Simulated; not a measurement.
# Reading a calculation: LaF3

Computed with an electronic-structure code (plane waves, PAW, 420 eV cutoff): HSE06, scalar-relativistic, no spin polarisation, 6×6×6 k-mesh, Gaussian smearing of 0.05 eV. The datasets are the program's generated set soft_2.

The chain of runs began from a cell from COD that may be a prediction, expanded in volume.

The relaxed structure (symmetry read at 0.01 Å). The structure is tetragonal, space group I4/mmm (No. 139). Conventional cell: a = 3.854 Å, b = 3.854 Å, c = 6.628 Å, α = 90.00°, β = 90.00°, γ = 90.00°. Around La (site symmetry 4/mmm) lie 12 F at 2.54 to 2.73 Å. F (site symmetry -4m2) is surrounded by 4 La at 2.54 Å and 8 F at 2.54 to 2.73 Å. Around F (site symmetry 4/mmm) lie 8 F at 2.54 Å and 4 La at 2.73 Å. (Neighbours are counted to 15 % beyond the shortest distance.)

Task: Should it be a metal or an insulator?

Result: Formal charges La³⁺, F⁻ balance and leave closed shells on every ion, so a band insulator is expected, and the gap is 7.47 eV.

Task: What kind of gap is it?

Result: It is indirect: 7.47 eV, against 8.03 eV for the smallest direct gap. Within 0.6 eV of the edges the projected states are 98 % F 2p at the top of the valence band and 78 % La 5d at the bottom of the conduction band. Crossing the gap moves an electron from the anion's filled p shell to the metal's empty orbitals, as in ionic insulators.

Task: What fixes the bond lengths?

Result: Shannon's ionic radii give a check on the bond lengths: La³⁺ with 12 neighbours 1.36 Å + F⁻ 1.31 Å = 2.67 Å against a computed mean of 2.60 Å. Sums and bonds agree within 3 %, so ion sizes set the bond lengths.

Task: How stiff is it, in energy terms?

Result: B0·V0 = 132.4 GPa × 12.31 Å³ = 10.17 eV/atom sets the scale: near the minimum ΔE ≈ ½ B0 V0 x², with x = V/V0 − 1, and a pressure of 1.3 GPa squeezes the volume by about 1 %. At the ends of the curve: x = −4.0 % predicts 8.1 meV/atom and the run gives 8.8; x = +4.0 % predicts 8.2 meV/atom and the run gives 7.6. Compression costs more and expansion less than the parabola says, since the crystal stiffens as it shrinks; B0′ measures that.

All results together:

```
Volume                                       : 12.31 Å³/atom
Band gap                                     : 7.47 eV
Smallest direct gap                          : 8.03 eV
f electrons (orthogonalised atomic orbitals) : La 0.17
Bulk modulus (Birch–Murnaghan)               : 132 GPa
Pressure derivative B0′                      : 4.9
```

No spin–orbit coupling, a notable omission for heavy elements. Pressures of hybrids are less tightly converged.

Wall times with 4 atoms in the input, where recorded: HSE06 fixed-volume relaxation (4 runs), 51 to 79 s each; HSE06 single point, 3.2 min. They ran on 4 threads of Arm Neoverse V1. Launch command: `dft run input.yaml --threads 4 --pin off --max-ram 8192MiB --backend cpu --events-out ev --progress --plain --runs-dir out`. This isn't a like-for-like benchmark. The hosts were shared, and the program was a development build.
